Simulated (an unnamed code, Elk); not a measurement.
# Core levels of Sr

```
CELL_PARAMETERS angstrom
0.00000 3.04235 3.04235
3.04235 0.00000 3.04235
3.04235 3.04235 0.00000
ATOMIC_POSITIONS crystal
Sr 0.00000 0.00000 0.00000
```

The cell is COD entry 9008484, as deposited and not checked against the literature; nothing was relaxed.

The calculation used DFT, PBE, all-electron APW+lo, Dirac cores, scalar-relativistic bands (Elk 11.2.3 with local patches).

Sampling and basis: a Γ-centred 8×8×8 k mesh, Fermi–Dirac smearing of 0.0816 eV, R·Kmax = 8 on the mean sphere radius, lmax = 10, no spin polarisation; local orbitals for empty d or f shells were added to the species files; the unnamed code's LAPW agrees with Elk's plain run of this crystal in finding no gap (where the two part, Elk's levels and gaps are left out).

Levels are Kohn–Sham eigenvalues in eV below the Fermi level. Cores are solved by the Dirac equation on point nuclei, without Breit or QED terms; the bands are scalar-relativistic. These are initial-state values: measured binding energies are usually larger (except deep s levels of the heaviest atoms), while splittings and shifts carry over better.

Q: List the core levels of Sr.

A: 1s 15926.8, 2s 2152.5, 2p1/2 1958.47, 2p3/2 1890.06, 3s 329.29, 3p1/2 258.83, 3p3/2 248.34, 3d3/2 124.71, 3d5/2 122.88.

Q: What are the spin–orbit splittings of the core shells of Sr?

A: 2p 68.4 eV, 3p 10.5 eV, 3d 1.8 eV.

Wall time of the runs: unnamed code, 3.3 s on one thread of Intel Xeon Platinum 8581C (Emerald Rapids). The hosts were shared, so the times are rough. The unnamed code was a development build.
